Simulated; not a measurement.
This was printed by a script on the program through its Python package, for a single point from a YAML input of SrBi3, space group Pm-3m. What did the script look like? Use: LDA, PAW, cutoff 510 eV, 5×5×5 k-points, Gaussian smearing of 0.1 eV.

```
CELL_PARAMETERS angstrom
5.05222 0.00000 0.00000
0.00000 5.05222 0.00000
0.00000 0.00000 5.05222
ATOMIC_POSITIONS crystal
Sr 0.00000 0.00000 0.00000
Bi 0.50000 0.50000 0.00000
Bi 0.50000 0.00000 0.50000
Bi 0.00000 0.50000 0.50000
```

Output of `python yaml_run_srbi3.py`:
```text
SrBi3: -39703.895847 eV = -2918.182547 Ry = -1459.091273 Ha
Fermi level 10.2915 eV, 10 k-points, 48 symmetry operations
no band edges reported (a metal, or a gap too narrow for this smearing); Fermi level 10.291 eV
band  energy (eV)  occupation, at k = [0.0, 0.0, 0.0]
   1     -25.2269    2.0000
   2     -12.2882    2.0000
   3     -12.2882    2.0000
   4     -12.2882    2.0000
   5     -12.2808    2.0000
   6     -12.1963    2.0000
   7     -12.1963    2.0000
   8     -12.1732    2.0000
   9     -12.1732    2.0000
  10     -12.1732    2.0000
  11     -12.1728    2.0000
  12     -12.1728    2.0000
  13     -12.0995    2.0000
  14     -12.0995    2.0000
  15     -12.0995    2.0000
  16     -12.0908    2.0000
  17      -7.2995    2.0000
  18      -7.2995    2.0000
  19      -7.2995    2.0000
  20      -2.2153    2.0000
  21       0.8051    2.0000
  22       0.8051    2.0000
  23       7.0631    2.0000
  24       7.0631    2.0000
  25       7.0631    2.0000
  26      10.7874    0.0000
  27      10.7874    0.0000
  28      10.7875    0.0000
  29      11.8386    0.0000
  30      12.4284    0.0000
  31      12.4284    0.0000
  32      13.0985    0.0000
  33      13.0985    0.0000
cutoffs (eV): 510.0 2040.0  FFT grid: [40, 40, 40]
cell volume 128.957 A^3, 48 symmetry operations
doubts on the final state: none
warnings: none
```

The script that was run (others could print the same):

`yaml_run_srbi3.py`:
```python
"""Run a YAML input for SrBi3 from Python."""

import dft as az

INPUT = """
crystal:
  lattice:
    - [5.052219, 0.0, 0.0]
    - [0.0, 5.052219, 0.0]
    - [0.0, 0.0, 5.052219]
  atoms:
    - { symbol: Sr, position: [0.0, 0.0, 0.0] }
    - { symbol: Bi, position: [0.5, 0.5, 0.0] }
    - { symbol: Bi, position: [0.5, 0.0, 0.5] }
    - { symbol: Bi, position: [0.0, 0.5, 0.5] }
kpoints:
  mp_grid: { grid: [5, 5, 5] }
hamiltonian:
  xc: lda
scf:
  occupations: { method: gaussian, width: 0.1 }
basis:
  ecutwfc: 510
output:
  stress: true
  eigenvalues: true
"""

out = az.Session.from_yaml(INPUT).plan(threads=1).execute()
rep = out.report

energy = rep["free_energy_ev"]
print("SrBi3: {:.6f} eV = {:.6f} Ry = {:.6f} Ha".format(energy, energy / 13.605693, energy / 27.211386))
print("Fermi level {:.4f} eV, {} k-points, {} symmetry operations".format(rep["fermi_energy_ev"], rep["n_kpoints"], rep["n_symmetry_ops"]))

edges = rep.get("band_edges_ev")
if edges:
    print(f"band edges on the mesh: {edges[0]:.3f} and {edges[1]:.3f} eV, gap {edges[1] - edges[0]:.3f} eV")
else:
    print("no band edges reported (a metal, or a gap too narrow for this smearing); Fermi level", round(rep["fermi_energy_ev"], 3), "eV")

print("band  energy (eV)  occupation, at k =", rep["kpoints_frac"][0])
for band, (e, occ) in enumerate(zip(rep["eigenvalues_ev"][0], rep["occupations"][0]), start=1):
    print(f"{band:4d} {e:12.4f} {occ:9.4f}")

used = rep["setup"]
print("cutoffs (eV):", used["ecut_ev"], used["ecutrho_ev"], " FFT grid:", used["fft_dense"])
print("cell volume {:.3f} A^3, {} symmetry operations".format(used["cell_volume_ang3"], used["n_sym_ops"]))

print("doubts on the final state:", rep["published_state_doubts"] or "none")
print("warnings:", sorted({n["data"]["kind"] for n in out.notices if n["data"].get("severity") in ("warning", "doubt")}) or "none")
```

Reading the output:
- Total energies depend on the potentials; only differences at equal settings carry meaning. A total without «per atom» is that of the cell as typed.
- The computed bands are complete only to about 2.7 eV above the Fermi level.
- The mesh is modest for a metal, so energies can be off by several to tens of meV an atom and pressures by half a GPa or more; differences at equal mesh fare better.
- Only differences from the Fermi energy are physical; the zero of the scale is a convention.
- The structure comes from a database of computed cells and needn't be a stable or known phase.
- Levels are Kohn-Sham eigenvalues on this mesh, without spin-orbit coupling.
- Finished in 3.2 s on 1 thread of Arm Neoverse V1, on a shared host, peak memory 0.4 GiB.

(Lines on the test bed's own set-up are left out of the output.)
